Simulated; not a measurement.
This ZnCdTe2 structure is the end of a relaxation. The cell was found from a structure generator's guess, not taken from experiment.

These are results of an electronic-structure code, DFT PBE, scalar-relativistic, plane waves, PAW, not measurements. Cutoff 420 eV, Γ-centred mesh, Gaussian smearing, no spin polarisation.

```yaml
crystal:
  lattice:
    - [5.38723, 0.00000, 0.00000]
    - [-2.69362, 4.66548, 0.00000]
    - [0.00000, 0.00000, 5.27214]
  atoms:
    - { symbol: Zn, position: [0.00000, 0.00000, 0.00000] }
    - { symbol: Cd, position: [0.00000, 0.00000, 0.50000] }
    - { symbol: Te, position: [0.33333, 0.66667, 0.00000] }
    - { symbol: Te, position: [0.66667, 0.33333, 0.00000] }
```

Formation energies are uncorrected and refer to the elements' standard structures at the same level.

Question: Find its symmetry and describe it.

Answer: P6/mmm (No. 191). Conventional cell: a = 5.387 Å, c = 5.272 Å. Zn is surrounded by 2 Cd at 2.64 Å and 6 Te at 3.11 Å; around Cd lie 2 Zn at 2.64 Å; around Te lie 3 Te at 3.11 Å and 3 Zn at 3.11 Å.

Question: How far does it lie from the elements in energy?

Answer: +0.27 eV/atom. It can't be a ground state, since the elements alone are lower.

Question: Is it a metal?

Answer: Yes, bands cross the Fermi level on the 12×12×10 mesh.

The last run used a 12×12×10 mesh (in the run's order of axes) for its 4-atom cell and Gaussian smearing of 0.10 eV. Spin–orbit coupling, which can matter for Te, is left out. The reference form of Te is held partly by dispersion forces, which this level lacks. Symmetry constrained the relaxation, so the result can be a saddle point. Another cell of ZnCdTe2 relaxed alike, in I-42d (a Materials Project cell), lies 0.74 eV/atom lower, so this cell isn't the stable form at this level.

Wall time of the runs, where recorded: PBE single point (4 atoms), 2.9 s; PBE cell relaxation (3 runs, 4 to 8 atoms), 28 s to 1.8 min each. They ran on one thread of Intel Xeon 6975P-C (Granite Rapids). Launch command: `dft run input.yaml --threads 1 --pin off --max-ram 2560MiB --backend cpu --events-out ev --progress --plain --runs-dir out`. This isn't a like-for-like benchmark. The hosts were shared, so the times are rough. The program was a development build.
